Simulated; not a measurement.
# TiSe under changes of volume

One of the cells (17.058 Å³/atom); the others are scaled copies at fixed shape and fractional positions:

```
Se Ti
1.0
     3.55900    0.00000    0.00000
    -1.77950    3.08218    0.00000
     0.00000    0.00000    6.22000
Se Ti
2 2
Cartesian
  1.7795 1.0274 4.6650
  0.0000 2.0548 1.5550
  0.0000 0.0000 3.1100
  0.0000 0.0000 0.0000
```

- Program: an electronic-structure code
- Functional: PBE
- Potentials or basis: built-in PAW
- Cutoff: 420 eV (not typed: the program's choice for these potentials)
- k mesh: 9 × 9 × 5
- Occupations: fermi-dirac, width 0.05 eV
- Spin: no spin polarisation

| volume (Å³/atom) | energy over the lowest point (meV/atom) | pressure (GPa) |
| --- | --- | --- |
| 16.034 | 65.57 | 13.8 |
| 16.375 | 40.10 | 10.4 |
| 16.716 | 21.46 | 7.3 |
| 17.058 | 8.96 | 4.6 |
| 17.399 | 2.00 | 2.1 |
| 17.740 | 0.00 | -0.1 |
| 18.081 | ? | ? |

Task: What does the run at 18.081 Å³/atom give?

Result: Energy over the lowest point 2.48 meV/atom; pressure -2.1 GPa.

Worked out: A Birch-Murnaghan fit of order 3 (a polynomial in V^(-2/3)) to the other rows has its minimum at 17.72 Å³/atom with B0 = V·E''(V) = 109 GPa and B' = 4.5 at fixed shape and positions, which overstates the stiffness. It gives 2.45 meV/atom at 18.081 Å³/atom, against the run's 2.48, and -dE/dV = -2.1 GPa, against -2.1.

Energies are extrapolated to zero smearing.

Timing: 7 timed runs behind this (PBE single point; inputs of 4 atoms) took 2.2 to 3.1 s of wall time each (median 2.3 s), on 2 threads of Arm Neoverse V1. Launch command: `dft run input.yaml --threads 2 --pin off --max-ram 5120MiB --backend cpu --events-out ev --progress --plain --runs-dir out`. The hosts were shared, and the program was a development build.
